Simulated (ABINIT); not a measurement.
Here is an ABINIT 10.8.3 (patched build) calculation.

The input run.abi:

```
pp_dirpath "./"
pseudos "Cu.upf, F.upf"

acell 7.080824576 7.080824576 6.816818498
rprim
     1.0000000000     0.0000000000     0.0000000000
     0.0000000000     1.0000000000     0.0000000000
     0.0000000000     0.0000000000     1.0000000000
ntypat 2
znucl 29 9
natom 3
typat 1 2 2
xred
     0.0000000000     0.0000000000     0.0000000000
     0.0000000000     0.5000000000     0.0000000000
     0.5000000000     0.0000000000     0.0000000000
chkprim 0
chksymtnons 0
tolsym 1.0e-6

ecut 46.0

kptopt 1
ngkpt 5 5 5
nshiftk 1
shiftk 0.0 0.0 0.0

ixc -116133

nband 21
occopt 3
tsmear 0.05 eV

nstep 100
tolvrs 1.0e-10

iomode 3
prtwf 0
prtden 0
prteig 0
prtebands 0
enunit 2

ionmov 2
ntime 60
tolmxf 0.0002
optcell 2
dilatmx 1.08
ecutsm 0.5
```

Potentials or basis: PseudoDojo NC SR PBEsol v0.4.1 standard.

Launch:

```sh
$ abinit run.abi > log 2>&1
```

Estimate the space group after relaxing (to 0.05 Å).

P4/mmm (No. 123).

Estimate the relaxed cell.

a = 3.690 Å, b = 3.690 Å, c = 3.342 Å, α = 90.00°, β = 90.00°, γ = 90.00°.

What does it give for the relaxed volume?

15.17 Å³/atom.

Step by step:
| step | energy change (eV) | largest force (eV/Å) | pressure (GPa) | volume (Å³) |
| --- | --- | --- | --- | --- |
| 1 | 0.0000 | 0.0000 | -3.22 | 50.65 |
| 2 | -0.0125 | 0.0000 | -2.24 | 50.15 |
| 3 | -0.0230 | 0.0000 | 0.14 | 49.07 |
| 4 | -0.0231 | 0.0000 | -0.04 | 49.14 |
| 5 | -0.0231 | 0.0000 | -0.04 | 49.14 |
| 6 | -0.0237 | 0.0000 | 0.37 | 47.49 |
| 7 | -0.0242 | 0.0000 | 0.53 | 45.98 |
| 8 | -0.0247 | 0.0000 | 0.33 | 45.23 |
| 9 | -0.0248 | 0.0000 | -0.05 | 45.66 |
| 10 | -0.0248 | 0.0000 | 0.00 | 45.51 |

Caveat: an odd number of electrons without spin polarisation forces a metal; a magnetic or distorted state may lie lower; the run has no spin polarisation.

The PBEsol cell relaxation behind this (3 atoms in its input) took 13 min (wall time) on one thread of Arm Neoverse V2. The host was shared with other jobs.
